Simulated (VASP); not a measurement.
# BaO2 (I4/mmm) in VASP: further runs

Aim: see how the results for BaO2 move with the level of theory and the settings. Levels: PBE, PBEsol. Tasks: relaxation of cell and atoms.

All numbers are computed with VASP 6.6.1; they aren't measurements. Logs are shortened: lines on timing, memory, paths and dates and some standing lists are left out, and cuts for length are marked.

## Step 1: The crystal as given

Symmetry: I4/mmm, No. 139, tetragonal system. The conventional cell has a = 3.802 Å, b = 3.802 Å, c = 6.779 Å, α = 90.00°, β = 90.00°, γ = 90.00°. Around Ba (site symmetry 4/mmm) lie 10 O at 2.65 to 2.79 Å. O (site symmetry 4mm) is surrounded by 1 O at 1.48 Å.

## Step 2: Relaxation of cell and atoms, PBE

INCAR

```
SYSTEM = BaO2
ALGO = Normal ; EDIFF = 1E-6
EDIFFG = -0.01 ; ENCUT = 300
GGA = PE ; IBRION = 2
ISIF = 3 ; ISMEAR = 0
LASPH = .TRUE. ; LCHARG = .FALSE.
LREAL = .FALSE. ; LWAVE = .FALSE.
NELM = 80 ; NSW = 90
PREC = Accurate ; SIGMA = 0.03
```

KPOINTS

```
k-points
0
G
  5 5 5
  0 0 0
```

POSCAR

```
BaO2
1.0
   -1.9008000000      1.9008000000      3.3893000000
    1.9008000000     -1.9008000000      3.3893000000
    1.9008000000      1.9008000000     -3.3893000000
Ba O
1 2
Direct
    0.0000000000      0.0000000000      0.0000000000
    0.3907000000      0.3907000000      0.0000000000
    0.6093000000      0.6093000000      0.0000000000
```

Potentials or basis: VASP PAW PBE potentials, release 64 (Ba_sv, O_s).

Run with:

```
$ cat potpaw_PBE.64/Ba_sv/POTCAR potpaw_PBE.64/O_s/POTCAR > POTCAR
$ mpirun -np 1 vasp_std > vasp.out
```

OUTCAR:

```text
SYSTEM = BaO2
   EDIFF = 1E-6
   EDIFFG = -0.01
   ENCUT = 300
   GGA = PE
   IBRION = 2
   ISIF = 3
   ISMEAR = 0
   LASPH = .TRUE.
   LREAL = .FALSE.
   NELM = 80
   NSW = 90
   PREC = Accurate

 ion  position               nearest neighbor table
   1  0.000  0.000  0.000-   2 2.65   3 2.65   3 2.79   3 2.79   3 2.79   2 2.79   2 2.79   2 2.79
                             3 2.79   2 2.79
   2  0.391  0.391  0.000-   3 1.48   1 2.65   1 2.79   1 2.79   1 2.79   1 2.79
   3  0.609  0.609  0.000-   2 1.48   1 2.65   1 2.79   1 2.79   1 2.79   1 2.79

  LATTYP: Found a body centered tetragonal cell.
 ALAT       =     3.8016000000
 C/A-ratio  =     1.7830913300

  Lattice vectors:

 A1 = (  -1.9008000000,   1.9008000000,   3.3893000000)
 A2 = (   1.9008000000,  -1.9008000000,   3.3893000000)
 A3 = (   1.9008000000,   1.9008000000,  -3.3893000000)

Analysis of symmetry for initial positions (statically):
=====================================================================
 Subroutine PRICEL returns:
 Original cell was already a primitive cell.

 Routine SETGRP: Setting up the symmetry group for a
 body centered tetragonal supercell.

 Subroutine GETGRP returns: Found 16 space group operations
 (whereof 16 operations were pure point group operations)
 out of a pool of 16 trial point group operations.

The static configuration has the point symmetry D_4h.

Analysis of symmetry for dynamics (positions and initial velocities):
=====================================================================
 Subroutine PRICEL returns:
 Original cell was already a primitive cell.

 Routine SETGRP: Setting up the symmetry group for a
 body centered tetragonal supercell.

 Subroutine GETGRP returns: Found 16 space group operations
 (whereof 16 operations were pure point group operations)
 out of a pool of 16 trial point group operations.

The dynamic configuration has the point symmetry D_4h.

 Subroutine INISYM returns: Found 16 space group operations
 (whereof 16 operations are pure point group operations),
 and found     1 'primitive' translations

----------------------------------------------------------------------------------------

                                     Primitive cell

  volume of cell :      48.9827

  direct lattice vectors                    reciprocal lattice vectors
    -1.900800000  1.900800000  3.389300000     0.000000000  0.263047138  0.147523087
     1.900800000 -1.900800000  3.389300000     0.263047138  0.000000000  0.147523087
     1.900800000  1.900800000 -3.389300000     0.263047138  0.263047138  0.000000000

  length of vectors
     4.325902885  4.325902885  4.325902885     0.301590547  0.301590547  0.372004830

  position of ions in fractional coordinates (direct lattice)
     0.000000000  0.000000000  0.000000000
     0.390700000  0.390700000  0.000000000
     0.609300000  0.609300000  0.000000000

  ion indices of the primitive-cell ions
   primitive index   ion index
                 1           1
                 2           2
                 3           3

----------------------------------------------------------------------------------------

 KPOINTS: k-points

Automatic generation of k-mesh.
 Grid dimensions read from file:
 generate k-points for:    5    5    5

 Generating k-lattice:

  Cartesian coordinates                     Fractional coordinates (reciprocal lattice)
     0.000000000  0.052609428  0.029504617     0.200000000  0.000000000 -0.000000000
     0.052609428  0.000000000  0.029504617     0.000000000  0.200000000 -0.000000000
     0.052609428  0.052609428  0.000000000     0.000000000  0.000000000  0.200000000

  Length of vectors
     0.060318109  0.060318109  0.074400966

  Shift w.r.t. Gamma in fractional coordinates (k-lattice)
     0.000000000  0.000000000  0.000000000

 Subroutine IBZKPT returns following result:
 ===========================================

 Found     18 irreducible k-points:

 Following reciprocal coordinates:
            Coordinates               Weight
  0.000000  0.000000  0.000000      1.000000
  0.200000  0.000000  0.000000      8.000000
  0.400000 -0.000000  0.000000      8.000000
  0.200000  0.200000  0.000000      8.000000
  0.400000  0.200000  0.000000     16.000000
 -0.400000  0.200000 -0.000000     16.000000
[... 10 lines left out ...]
 -0.400000  0.400000  0.400000      4.000000
 -0.400000 -0.400000  0.400000      2.000000
   k-points           NKPTS =     18   k-points in BZ     NKDIM =     18   number of bands    NBANDS=     15
   number of dos      NEDOS =    301   number of ions     NIONS =      3
   total plane-waves  NPLWV =  13824
   dimension x,y,z NGX =    24 NGY =   24 NGZ =   24
   dimension x,y,z NGXF=    48 NGYF=   48 NGZF=   48
   ions per type =               1   2
   NGX,Y,Z   is equivalent  to a cutoff of   9.22,  9.22,  9.22 a.u.
   NGXF,Y,Z  is equivalent  to a cutoff of  18.45, 18.45, 18.45 a.u.
 SYSTEM =  BaO2
   PREC   = accura    normal or accurate (medium, high low for compatibility)
   ISTART =      0    job   : 0-new  1-cont  2-samecut
   ICHARG =      2    charge: 1-file 2-atom 10-const
   ISPIN  =      1    spin polarized calculation?
   LNONCOLLINEAR =      F non collinear calculations
   LSORBIT =      F    spin-orbit coupling
   LASPH  =      T    aspherical Exc in radial PAW
   ENCUT  =  300.0 eV  22.05 Ry    4.70 a.u.   6.11  6.11  6.11*2*pi/ulx,y,z
   NELM   =     80;   NELMIN=  2; NELMDL= -5     # of ELM steps
   EDIFF  = 0.1E-05   stopping-criterion for ELM
   LREAL  =      F    real-space projection
   EDIFFG = -.1E-01   stopping-criterion for IOM
   NSW    =     90    number of steps for IOM
   IBRION =      2    ionic relax: 0-MD 1-quasi-New 2-CG
   NFREE  =      1    steps in history (QN), initial steepest desc. (CG)
   ISIF   =      3    stress and relaxation
   ISYM   =      2    0-nonsym 1-usesym 2-fastsym
   POTIM  = 0.5000    time-step for ionic-motion
   TEBEG  =    0.0;   TEEND  =   0.0 temperature during run
   PSTRESS=    0.0 pullay stress
   NELECT =      22.0000    total number of electrons
   NUPDOWN=      -1.0000    fix difference up-down
   EMIN   =  10.00;   EMAX   =-10.00  energy-range for DOS
   EFERMI =   0.00;   METHOD = LEGACY
   ISMEAR =     0;   SIGMA  =   0.03  broadening in eV -4-tet -1-fermi 0-gaus
   EFERMI_NEDOS =   21; number of points for ismear=-14 and -15
   IALGO  =     38    algorithm
   IMIX   =      4    mixing-type and parameters
     AMIX     =   0.40;   BMIX     =  1.00
     AMIX_MAG =   1.60;   BMIX_MAG =  1.00
  volume/ion in A,a.u.               =      16.33       110.18
  Fermi-wavevector in a.u.,A,eV,Ry     =   1.253723  2.369192 21.385913  1.571820
  Thomas-Fermi vector in A             =   2.387562
   LORBIT       =      0    0 simple, 1 ext, 2 COOP (PROOUT), +10 PAW based schemes
   GGA     = PE    functional components
   LHFCALC =     F    Hartree Fock is set to
   AEXX    =    0.0000 exact exchange contribution
   IVDW    =     0    specifies the selected vdW correction
   LEPSILON=     F    determine dielectric tensor
   LRPA    =     F    only Hartree local field effects (RPA)
 conjugate gradient relaxation of ions
 non-spin polarized calculation
 Gauss-broadening in eV      SIGMA  =   0.03
  energy-cutoff  :      300.00
  volume of cell :       48.98
 maximum number of plane-waves:       592
   NGX = 13   NGY = 13   NGZ = 13

--------------------------------------- Ionic step        1  -------------------------------------------

 number of electron      21.9999997 magnetization

 Free energy of the ion-electron system (eV)
  ---------------------------------------------------
  ext. energy  EPLUGINS =         0.00000000
  ---------------------------------------------------
  free energy    TOTEN  =       -17.24390714 eV

  energy without entropy =      -17.24390714  energy(sigma->0) =      -17.24390714

------------------------ aborting loop because EDIFF is reached ----------------------------------------

  FORCE on cell =-STRESS in cart. coord.  units (eV):
  Direction    XX          YY          ZZ          XY          YZ          ZX
  --------------------------------------------------------------------------------------
  -------------------------------------------------------------------------------------
  Total        0.9343283      0.9343283      2.5049998      0.0000000     -0.0000000      0.0000000
  in kB       30.5609770     30.5609770     81.9361277      0.0000000     -0.0000000      0.0000000
  external PRESSURE =      47.6860272 kB  Pullay stress =       0.0000000 kB
[... 92 lines left out ...]
  FREE ENERGIE OF THE ION-ELECTRON SYSTEM (eV)
  ---------------------------------------------------
  free  energy   TOTEN  =       -17.2751313664 eV

  energy  without entropy=      -17.2751313664  energy(sigma->0) =      -17.27513137

[... ionic steps 4 to 7 ...]

--------------------------------------- Ionic step        8  -------------------------------------------

 number of electron      21.9999998 magnetization

------------------------ aborting loop because EDIFF is reached ----------------------------------------

  FORCE on cell =-STRESS in cart. coord.  units (eV):
  Direction    XX          YY          ZZ          XY          YZ          ZX
  --------------------------------------------------------------------------------------
  -------------------------------------------------------------------------------------
  Total       -0.0129311     -0.0129311      0.2022106      0.0000000     -0.0000000      0.0000000
  in kB       -0.4070000     -0.4070000      6.3644569      0.0000000     -0.0000000      0.0000000
  external PRESSURE =       1.8501523 kB  Pullay stress =       0.0000000 kB
[... 59 lines left out ...]
  energy  without entropy=      -17.2819851834  energy(sigma->0) =      -17.28198518

--------------------------------------- Ionic step       10  -------------------------------------------

 number of electron      21.9999998 magnetization

 Free energy of the ion-electron system (eV)
  ---------------------------------------------------
  ext. energy  EPLUGINS =         0.00000000
  ---------------------------------------------------
  free energy    TOTEN  =       -17.28198833 eV

  energy without entropy =      -17.28198833  energy(sigma->0) =      -17.28198833

 E-fermi :   2.5193     XC(G=0):  -9.8048

 val. band max:        2.3678226645   @ k =  -0.4000   0.4000   0.4000
 cond. band min:       4.8377926284   @ k =  -0.4000  -0.4000   0.4000
 fundamental gap:      2.4699699640
 Fermi energy:         2.5193115737

 k-point     1 :       0.0000    0.0000    0.0000
  band No.  band energies     occupation
      1     -23.8641      2.00000
      2     -17.7687      2.00000
      3     -11.9320      2.00000
      4      -8.6612      2.00000
      5      -8.5985      2.00000
      6      -8.5985      2.00000
      7      -3.5584      2.00000
      8      -0.7635      2.00000
      9      -0.7635      2.00000
     10       1.3413      2.00000
     11       1.3413      2.00000
     12       5.8030      0.00000
     13       6.9835      0.00000
     14       7.1116      0.00000
     15       9.4803      0.00000
[... 334 lines left out ...]
  FREE ENERGIE OF THE ION-ELECTRON SYSTEM (eV)
  ---------------------------------------------------
  free  energy   TOTEN  =       -17.2819883265 eV

  energy  without entropy=      -17.2819883265  energy(sigma->0) =      -17.28198833

 reached required accuracy - stopping structural energy minimisation
```

It took 37 s on 1 thread of Intel Xeon Platinum 8488C (Sapphire Rapids), shared host; peak memory 0.14 GiB.

These settings aren't checked as converged: the numbers below hold their error.

What came out:

| Item | Value |
| --- | --- |
| Free energy | -17.2820 eV |
| Relaxed volume | 16.98 Å³/atom |
| Relaxed cell | a = 4.403 Å, b = 4.403 Å, c = 4.403 Å, α = 128.42°, β = 128.42°, γ = 75.94° |
| Space group after relaxing (to 0.05 Å) | I4/mmm (No. 139) |
| Energy gained by relaxing | 12.7 meV/atom |
| Ionic steps | 10 |
| Largest force after relaxing | 0.010 eV/Å |
| Band gap on the k mesh | 2.47 eV, indirect (least direct gap 2.52 eV) |

Caveat: the k mesh is coarse (spacing up to 0.47 Å⁻¹), so the values aren't converged; the cutoff is under 1.25 times the usual one of these potentials, so pressure, stress and relaxed cells hold a basis-set (Pulay) error; spin-orbit coupling is left out, which moves the levels of the heavy elements; an odd mesh through Γ misses points on the zone boundary, where band edges often lie.

(Part 1 of 2 ends here.)
